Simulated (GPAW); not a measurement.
Te2Mo:

```
CELL_PARAMETERS angstrom
3.51820 0.00000 0.00000
-1.75910 3.04685 0.00000
0.00000 0.00000 13.97360
ATOMIC_POSITIONS crystal
Te 0.66667 0.33333 0.37900
Te 0.33333 0.66667 0.87900
Te 0.66667 0.33333 0.12100
Te 0.33333 0.66667 0.62100
Mo 0.66667 0.33333 0.75000
Mo 0.33333 0.66667 0.25000
```

```yaml
Program: GPAW 26.7.0
Task: relaxation of cell and atoms
Functional: BLYP
Dispersion: D4
Potentials_or_basis: PAW data sets generated in the run's folder for this functional
Cutoff: 600 eV
Basis: pw
k_mesh: 5 × 5 × 2
Occupations: fermi-dirac, width 0.05 eV
Spin: no spin polarisation
```

At the start: pressure 1.8 GPa; volume 24.96 Å³/atom.

Task: How do energy, volume and symmetry change on relaxing?

Result: Over 12 steps the energy falls by 7.1 meV/atom and the volume is 24.94 Å³/atom (-0.1 %); space group P6_3/mmc (No. 194, to 0.05 Å).

The path:
```
step  energy change (eV)  largest force (eV/Å)  pressure (GPa)  volume (Å³)
   1              0.0000                0.3161            1.77       149.79
   2             -0.0084                0.2280            1.33       150.08
   3             -0.0213                0.0304           -0.01       151.04
   4             -0.0229                0.0508           -0.15       151.17
   5             -0.0321                0.1033           -0.76       151.86
   6             -0.0366                0.0626           -0.81       152.05
   7             -0.0386                0.0140           -0.56       151.90
   8             -0.0391                0.0472           -0.39       151.70
   9             -0.0396                0.0715           -0.21       151.39
  10             -0.0406                0.0892            0.03       150.82
  11             -0.0418                0.0770            0.21       150.04
  12             -0.0424                0.0358            0.17       149.64
```

Final structure:
```
Te Mo
1.0
     3.55659    0.00000    0.00000
    -1.77830    3.08009    0.00000
     0.00000    0.00000   13.65986
Te Mo
4 2
Cartesian
  1.7783 1.0267 5.2169
  0.0000 2.0534 12.0468
  1.7783 1.0267 1.6130
  0.0000 2.0534 8.4429
  1.7783 1.0267 10.2449
  0.0000 2.0534 3.4150
```

Caveat: the k mesh is coarse; the real-space grid changes only in steps as the cell moves.

The BLYP+D4 cell relaxation behind this (6 atoms in its input) needed 9.2 min of wall time on one thread of Intel Xeon Platinum 8488C (Sapphire Rapids). The host was shared with other jobs.
